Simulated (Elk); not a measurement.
Compton profiles of InSb (F-43m)

```
In Sb
1.0
     0.00000    3.23910    3.23910
     3.23910    0.00000    3.23910
     3.23910    3.23910    0.00000
In Sb
1 1
Direct
  0.00000 0.00000 0.00000
  0.75000 0.75000 0.75000
```

Unless marked otherwise, the numbers come from LDA, all-electron APW+lo in Elk 11.2.3 with local patches, scalar-relativistic. k mesh 8×8×8, Fermi-Dirac smearing of 0.027 eV, RKmax 7.5. Cell and positions are as listed in the database, not relaxed.

The momentum density of the 34 electrons in bands (cores left out) is summed up to 8 bohr⁻¹ and integrated over planes: J(p) = ∬ ρ(p) d²p⊥, in electrons a cell per bohr⁻¹, impulse approximation, no correlation correction.

What are the directional profiles (Cartesian directions)?

```csv
p (bohr⁻¹),J[100],J[110],J[111]
0.00,11.328,11.242,11.306
0.25,10.929,10.778,10.751
0.50,9.060,9.088,9.252
0.75,6.650,6.834,6.733
1.00,5.368,5.304,5.285
1.25,4.802,4.808,4.799
1.50,4.274,4.265,4.299
1.75,3.687,3.674,3.703
2.00,3.076,3.088,3.059
2.25,2.492,2.480,2.458
2.50,1.965,1.958,1.956
2.75,1.516,1.525,1.532
3.00,1.146,1.141,1.161
3.25,0.860,0.857,0.859
3.50,0.636,0.639,0.628
3.75,0.462,0.461,0.458
4.00,0.332,0.331,0.333
```

How many electrons have |p| along the first direction under 4 bohr⁻¹?

Twice the area under J[100] is 31.38 (the cutoff trims the planes, and the coarse grid in p adds an error of a per cent or so) of 34; the rest lies at higher momentum, in the tails that orthogonality to the cores and any tightly bound shells give, or beyond the cutoff.

Known limits: this read-out of Elk was held against a second program or published values on a few crystals only; momentum cutoff trims the tails of tight shells; anisotropy of a metal carries mesh noise.

Cost: the Elk run behind this (2 atoms in its input, one SCF iteration) took 2.6 min (wall time) on one thread of Arm Neoverse V1. Command: `OMP_NUM_THREADS=1 elk`. The host was shared, so the time is rough.
